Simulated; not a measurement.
**Two inputs for Ca3Al2N4**

This input was run with an electronic-structure code:

```yaml
crystal:
  lattice:
    - [5.2934730109, -4.11831307, 0.0]
    - [5.2934730109, 4.11831307, 0.0]
    - [-0.2044425819, 0.0, 5.4925950231]
  atoms:
    - { symbol: Ca, position: [0.02168804, 0.74642056, 0.45485505] }
    - { symbol: Ca, position: [0.97831196, 0.25357944, 0.54514495] }
    - { symbol: Ca, position: [0.60144842, 0.39855158, 0.25] }
    - { symbol: Ca, position: [0.39855158, 0.60144842, 0.75] }
    - { symbol: Ca, position: [0.74642056, 0.02168804, 0.95485505] }
    - { symbol: Ca, position: [0.25357944, 0.97831196, 0.04514495] }
    - { symbol: Al, position: [0.17648586, 0.41422068, 0.08774908] }
    - { symbol: Al, position: [0.82351414, 0.58577932, 0.91225092] }
    - { symbol: Al, position: [0.58577932, 0.82351414, 0.41225092] }
    - { symbol: Al, position: [0.41422068, 0.17648586, 0.58774908] }
    - { symbol: "N", position: [0.0583633, 0.69627782, 0.98005368] }
    - { symbol: "N", position: [0.40978035, 0.26354645, 0.91773266] }
    - { symbol: "N", position: [0.30372218, 0.9416367, 0.51994632] }
    - { symbol: "N", position: [0.26354645, 0.40978035, 0.41773266] }
    - { symbol: "N", position: [0.69627782, 0.0583633, 0.48005368] }
    - { symbol: "N", position: [0.73645355, 0.59021965, 0.58226734] }
    - { symbol: "N", position: [0.9416367, 0.30372218, 0.01994632] }
    - { symbol: "N", position: [0.59021965, 0.73645355, 0.08226734] }
kpoints:
  mp_grid: { grid: [5, 5, 5] }
scf:
  occupations: { method: fermi_dirac, width: 0.02 }
  mixing: { preconditioner: none }
hamiltonian:
  xc: pbe
  pseudopotentials: { kind: paw }
output:
  forces: true
  stress: true
  populations: true
  efg:
    quadrupole_moments_barn: { Ca: -0.0408, Al: 0.1466, "N": 0.02044 }
    contact_densities: true
basis:
  ecutwfc: "250 eV"
```

```sh
dft run input.yaml --threads 1 --pin off --max-ram 2560MiB --backend cpu --events-out ev --progress --plain --runs-dir out
```

It converged. Of its output the block on the nuclei alone is shown, without the SCF iterations, energies, forces and stress (one atom of each set):

```
--- PAW observables at the nuclei: V_zz in 10²¹ V/m², potentials from the cell's mean, atoms counted from 1 ---
  atom   1  Ca V_zz =    +3.152505   η = 0.3517   by run symmetry: allowed   C_q = -3.1101 MHz
            electrostatic potential = -2215.896842 V   contact ρ = 41254.660367 e/Å³
  atom   3  Ca V_zz =    -2.926114   η = 0.5930   by run symmetry: allowed   C_q = +2.8867 MHz
            electrostatic potential = -2216.603722 V   contact ρ = 41255.258564 e/Å³
  atom   7  Al V_zz =    +1.415219   η = 0.5143   by run symmetry: allowed   C_q = +5.0166 MHz
            electrostatic potential = -1231.746717 V   contact ρ = 10081.947971 e/Å³
  atom  11  N  V_zz =    +0.764127   η = 0.6737   by run symmetry: allowed   C_q = +0.3777 MHz
            electrostatic potential = -515.109295 V   contact ρ = 1414.992332 e/Å³
  atom  12  N  V_zz =    -0.942653   η = 0.9236   by run symmetry: allowed   C_q = -0.4659 MHz
            electrostatic potential = -515.517921 V   contact ρ = 1414.502074 e/Å³
```

(1) Can these gradients be trusted, and how do they compare with a run on standard settings?

## Answers

(1) Not as converged values. Against the standard input the change is `scf.mixing.preconditioner`: not typed → none; `basis.ecutwfc`: not typed → 250 eV. A site carries the number of its first atom; V_zz in 10²¹ V/m².

```tsv
site	atom	V_zz standard	η standard	V_zz here	η here
Ca1	1	3.32	0.32	3.15	0.35
Ca3	3	-3.01	0.61	-2.93	0.59
Al	7	1.38	0.53	1.42	0.51
N11	11	0.88	0.61	0.76	0.67
N12	12	-1.11	1.00	-0.94	0.92
```

The largest change of V_zz is on N12, from -1.11 to -0.94. In per cent, |V_zz| changes by -5 to -3 on Ca, +3 on Al, -15 to -13 on N (all sites that start above 0.5). At these positions the changed run has forces up to 0.4 eV/Å, so its atoms aren't at their own equilibrium. SCF iterations: 7 and 9. New warnings: cutoff below recommended. In the changed run the cutoff of 250 eV lies below the one recommended for these PAW files, so its values aren't converged ones.

On the reference run: The largest force is 0.3 eV/Å, so the atoms aren't at the calculated equilibrium and relaxing them would move these values.

Cost: of two timed runs behind this (inputs of 18 atoms), the shorter needed 25 s of wall time and the longer 49 s, on one thread of Intel Xeon Platinum 8375C (Ice Lake). The hosts were shared, so the times are rough. The program was a development build.
